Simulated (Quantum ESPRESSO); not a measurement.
A calculation with Quantum ESPRESSO 7.5 of TiAu (native input, structure typed inline):

pw.in

```
&CONTROL
  calculation = 'scf'
  prefix = 'pwscf'
  outdir = './tmp'
  pseudo_dir = './pseudo'
  tprnfor = .true.
  tstress = .true.
  disk_io = 'low'
/
&SYSTEM
  ibrav = 0
  nat = 2
  ntyp = 2
  ecutwfc = 60
  ecutrho = 440
  nbnd = 23
  occupations = 'smearing'
  smearing = 'fd'
  degauss = 0.00367493
/
&ELECTRONS
  conv_thr = 4d-10
  electron_maxstep = 120
  mixing_beta = 0.5
/
ATOMIC_SPECIES
Ti    47.8670 ti_pbe_v1.4.uspp.F.UPF
Au   196.9666 Au_ONCV_PBE-1.0.oncvpsp.upf
CELL_PARAMETERS angstrom
   3.0503719100   -0.0532948000   -0.1965402900
  -1.5713406000    2.5872392300    0.2099223600
  -0.2997003900    0.1965949900    4.5019634400
ATOMIC_POSITIONS crystal
Ti     0.9992555400    0.9948352700    0.0023622700
Au     0.3340777900    0.6718314000    0.4976377300
K_POINTS automatic
10 10 6 0 0 0
```

File pp_density.in:

```
&INPUTPP
  prefix = 'pwscf'
  outdir = './tmp'
  filplot = 'density.dat'
  plot_num = 0
/
&PLOT
  nfile = 1
  filepp(1) = 'density.dat'
  iflag = 3
  output_format = 6
  fileout = 'density.cube'
/
```

Contents of pp_potential.in:

```
&INPUTPP
  prefix = 'pwscf'
  outdir = './tmp'
  filplot = 'potential.dat'
  plot_num = 11
/
&PLOT
  nfile = 1
  filepp(1) = 'potential.dat'
  iflag = 3
  output_format = 6
  fileout = 'potential.cube'
/
```

Potentials or basis: SSSP 1.3 efficiency PBE.

The run is started by

```bash
$ OMP_NUM_THREADS=1 pw.x -in pw.in > pw.out
$ OMP_NUM_THREADS=1 pp.x -in pp_density.in > pp_density.out
$ OMP_NUM_THREADS=1 pp.x -in pp_potential.in > pp_potential.out
```

The cell comes from a database or a generator and needn't be the stable form of this composition.

Write the same calculation in another form: ASE script, Cartesian positions.

As run:

The input run.py:

```python
import numpy as np
from ase.calculators.espresso import Espresso, EspressoProfile
from ase.io import read

atoms = read('TiAu.xyz')

input_data = {
    'control': {'calculation': 'scf', 'prefix': 'pwscf', 'outdir': './tmp', 'tprnfor': True, 'tstress': True, 'disk_io': 'nowf'},
    'system': {'ecutwfc': 60.0, 'ecutrho': 440.0, 'nbnd': 23, 'occupations': 'smearing', 'smearing': 'fd', 'degauss': 0.00367493},
    'electrons': {'conv_thr': 4e-10, 'electron_maxstep': 120, 'mixing_beta': 0.5},
}
pseudopotentials = {'Au': 'Au_ONCV_PBE-1.0.oncvpsp.upf', 'Ti': 'ti_pbe_v1.4.uspp.F.UPF'}
profile = EspressoProfile(command='pw.x', pseudo_dir='pseudo')
dft = Espresso(profile=profile, input_data=input_data, pseudopotentials=pseudopotentials, kpts=(10, 10, 6), koffset=(0, 0, 0))
atoms.calc = dft

print(f'energy {atoms.get_potential_energy():.8f} eV')
print('forces (eV/A)')
print(np.round(atoms.get_forces(), 6))
print('stress (eV/A^3, Voigt)')
print(np.round(atoms.get_stress(), 8))
print(f'Fermi level {dft.get_fermi_level():.4f} eV')
```

Contents of TiAu.xyz:

```xyz
2
Lattice="3.0503719100 -0.0532948000 -0.1965402900 -1.5713406000 2.5872392300 0.2099223600 -0.2997003900 0.1965949900 4.5019634400" Properties=species:S:1:pos:R:3 pbc="T T T"
Ti     1.4841680068      2.5210861242      0.0230790472
Au    -0.1857566706      1.8182170296      2.3157195541
```

Potentials or basis: SSSP 1.3 efficiency PBE.

Command:

```bash
$ OMP_NUM_THREADS=1 python run.py
```

Both were run:

|  | native input, structure typed inline | ASE script, Cartesian positions |
| --- | --- | --- |
| Pressure | 2.0 GPa | 2.0 GPa |
| Largest force | 0.257 eV/Å | 0.257 eV/Å |
| Band gap on the k mesh | none (metal or under the smearing width) | none (metal or under the smearing width) |

Keys that steer only the numerical path or the files written may differ.

Time and hardware: two timed runs behind this (PBE single point; inputs of 2 atoms) took 2.9 min of wall time each, on one thread of Intel Xeon 6975P-C (Granite Rapids). The hosts were shared with other jobs.
